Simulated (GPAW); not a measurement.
The system is NiPt.

```
CELL_PARAMETERS angstrom
2.70994 0.00000 0.00000
0.00000 2.70994 0.00000
0.00000 0.00000 3.57832
ATOMIC_POSITIONS crystal
Pt 0.00000 0.00000 0.00000
Ni 0.50000 0.50000 0.50000
```

The cell comes from a database or a generator and needn't be the stable form of this composition.

Base run:

| Quantity | Value |
| --- | --- |
| Program | GPAW 26.7.0 |
| Functional | PBEsol |
| Potentials or basis | PAW data sets generated in the run's folder for this functional |
| Cutoff | 600 eV |
| Basis | pw |
| k mesh | 7 × 7 × 5 |
| Occupations | fermi-dirac, width 0.05 eV |
| Spin | collinear spin, ferromagnetic start |
| Starting moments | [0.0, 1.0] μB |

Its results: pressure -4.2 GPa; net moment 1.03 μB per cell; site moments Pt +0.34; Ni +0.73 μB.

Question: The run is repeated on the same cell with these changes: functional from PBEsol to LDA; potentials or basis from PAW data sets generated in the run's folder for this functional to the program's PAW data sets (release 1.2.1) made for this functional. What comes out?

Answer: Pressure -11.8 GPa; net moment 0.80 μB per cell; site moments Pt +0.27; Ni +0.55 μB.

Caveats: the stock nickel data set gives pressures a few GPa off other programs.

Not every run made on this cell is shown here.

Wall times with 2 atoms in the input: LDA band structure, 73 s; PBEsol band structure, 80 s. They ran on one thread of Arm Neoverse V1. The times give a sense of scale, and aren't a controlled comparison. The hosts were shared with other jobs.
